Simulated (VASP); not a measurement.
The system is TiTe.

```xyz
4
Lattice="3.8420 0.0000 0.0000 -1.9210 3.3273 0.0000 0.0000 0.0000 6.4030" Properties=species:S:1:pos:R:3 pbc="T T T"
Ti    0.0000    0.0000    0.0000
Ti    0.0000    0.0000    3.2015
Te    0.0000    2.2182    1.6007
Te    1.9210    1.1091    4.8022
```

| Property | Result |
| --- | --- |
| Program | VASP 6.6.1 |
| Task | relaxation of cell and atoms |
| Functional | PBE |
| Potentials or basis | VASP PAW PBE potentials, release 64 (Ti_sv, Te) |
| Cutoff | 520 eV |
| k mesh | 8 × 8 × 4 |
| Occupations | gaussian, width 0.1 eV |
| Spin | no spin polarisation |

At the start: pressure 7.9 GPa; volume 20.46 Å³/atom.

**Question.** Where does the relaxation end?

**Answer.** Over 10 steps the energy falls by 84.7 meV/atom and the volume is 21.39 Å³/atom (+4.5 %); space group P6_3/mmc (No. 194, to 0.05 Å).

Step by step:
```tsv
step	energy change (eV)	largest force (eV/Å)	pressure (GPa)	volume (Å³)
1	0.0000	0.0000	7.85	81.85
2	-0.0922	0.0000	-5.12	94.28
3	-0.1780	0.0000	-0.60	88.84
4	-0.2144	0.0000	-0.74	88.51
5	-0.3117	0.0000	-0.96	87.33
6	-0.2228	0.0000	-0.13	84.11
7	-0.3356	0.0000	-0.89	86.59
8	-0.3365	0.0000	-0.86	86.43
9	-0.3287	0.0000	1.90	83.78
10	-0.3389	0.0000	-0.02	85.56
```

Final structure:
```
Ti Te
1.0
     3.69095    0.00000    0.00000
    -1.84548    3.19646    0.00000
     0.00000    0.00000    7.25250
Ti Te
2 2
Direct
  0.00000 0.00000 0.00000
  0.00000 0.00000 0.50000
  0.33333 0.66667 0.25000
  0.66667 0.33333 0.75000
```

The PBE cell relaxation behind this (4 atoms in its input) needed 3.2 min on one MPI rank of Intel Xeon 6975P-C (Granite Rapids). The command was `mpirun -np 1 vasp_std > vasp.out`. The host was shared, so the time is rough.
